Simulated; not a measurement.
Be5Fe:

```
Fe Be
1.0
     0.00000    2.91931    2.91931
     2.91931    0.00000    2.91931
     2.91931    2.91931    0.00000
Fe Be
1 5
Cartesian
  4.3790 4.3790 4.3790
  2.9193 2.9193 2.9193
  2.1939 2.1939 0.7254
  0.7254 2.1939 2.1939
  0.7254 0.7254 0.7254
  2.1939 0.7254 2.1939
```

The cell comes from a database or a generator and needn't be the stable form of this composition.

| Property | Result |
| --- | --- |
| Program | unnamed code |
| Task | single point |
| Functional | PBE |
| Potentials or basis | built-in PAW |
| Cutoff | 420 eV (not typed: the program's choice for these potentials) |
| k mesh | 8 × 8 × 8 |
| Occupations | fermi-dirac, width 0.05 eV |
| Spin | collinear spin, ferromagnetic start |
| Starting moments | [3.0, 0.0, 0.0, 0.0, 0.0, 0.0] μB |

On this cell: pressure -0.9 GPa; largest force 0.045 eV/Å; net moment 1.47 μB per cell; site moments Fe +1.36; Be +0.01, -0.00 μB; band gap on the k mesh none (metal or under the smearing width).

The same run follows on a disturbed copy (atoms moved at random, drawn with an rms of 0.05 Å):

```
Fe Be
1.0
     0.00000    2.91931    2.91931
     2.91931    0.00000    2.91931
     2.91931    2.91931    0.00000
Fe Be
1 5
Direct
  0.74802 0.73270 0.75660
  0.51199 0.49832 0.49174
  0.12322 0.12065 0.63747
  0.63030 0.13127 0.11446
  0.10458 0.12957 0.12867
  0.12871 0.61582 0.12821
```

Q: What changes?

A: The energy (extrapolated to zero smearing) moves by +12.3 meV/atom; pressure -0.3 GPa; largest force 0.788 eV/Å; net moment 1.48 μB per cell; site moments Fe +1.34; Be +0.01, -0.00, +0.00 μB; band gap on the k mesh none (metal or under the smearing width).

Forces in eV/Å, atoms in the order of the input:
```
Fe   0.250 -0.128  0.441
Be   0.081 -0.027 -0.225
Be  -0.601 -0.234  0.176
Be  -0.047 -0.009 -0.786
Be  -0.070  0.738  0.240
Be   0.387 -0.340  0.154
```

Stress tensor (GPa, compression positive):
```
-0.64 -0.15  0.09
-0.15 -0.26 -0.18
 0.09 -0.18  0.14
```

Of two timed runs behind this (PBE single point; inputs of 6 atoms), the shorter took 6.6 s of wall time and the longer 42 s, on 2 threads of Arm Neoverse V1. Launch command: `dft run input.yaml --threads 2 --pin off --max-ram 5120MiB --backend cpu --events-out ev --progress --plain --runs-dir out`. The hosts were shared, so the times are rough. The program was a development build.
